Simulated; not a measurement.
Calculated coordination and ¹⁷O quadrupole coupling for La2MgTiO6

Cell: a Materials Project structure (computed, not necessarily an observed phase).

Space group P2_1/c (No. 14); a = 5.5845, b = 5.6593, c = 9.6866 Å, β = 125.11°.

| site | Wyckoff | site symmetry | x | y | z |
| --- | --- | --- | --- | --- | --- |
| La | 4e | 1 | 0.2578 | 0.4607 | 0.7493 |
| Mg | 2c | -1 | 0.0000 | 0.5000 | 0.0000 |
| Ti | 2b | -1 | 0.5000 | 0.0000 | 0.0000 |
| O9 | 4e | 1 | 0.8260 | 0.5225 | 0.7426 |
| O13 | 4e | 1 | 0.3429 | 0.2826 | 0.0458 |
| O17 | 4e | 1 | 0.7381 | 0.2034 | 0.9569 |

One atom of each set is listed.

Computed with an electronic-structure code: DFT, r2SCAN, plane waves and PAW, scalar-relativistic, 500 eV cutoff, Γ-centred 5×4×3 k-points, Fermi–Dirac smearing 0.02 eV.

Q(¹⁷O) = -25.58 mb.

Question: Order the O environments from the weakest to the strongest quadrupole coupling.
A. O13: 1 Ti at 1.99 Å, 1 Mg at 2.10 Å, 1 La at 2.44 Å; also 2 La at 2.66–2.81 Å
B. O9: 1 Ti at 1.98 Å, 1 Mg at 2.10 Å, 2 La at 2.40–2.53 Å; also 2 La at 3.22–3.23 Å
C. O17: 1 Ti at 1.98 Å, 1 Mg at 2.10 Å, 1 La at 2.44 Å; also 2 La at 2.67–2.80 Å

Answer: B (0.618 MHz, η = 0.36), C (0.797 MHz, η = 0.67), A (0.948 MHz, η = 0.35).

Without spin–orbit coupling (the program notes it for La) the gradients can shift by some per cent, and by up to a factor of two, as the program warns.

The run behind this (20 atoms in its input) took 2.5 min of wall time on one thread of Arm Neoverse V1. Command: `dft run input.yaml --threads 1 --pin off --max-ram 2560MiB --backend cpu --events-out ev --progress --plain --runs-dir out`. The host was shared, so the time is rough. The program was a development build.
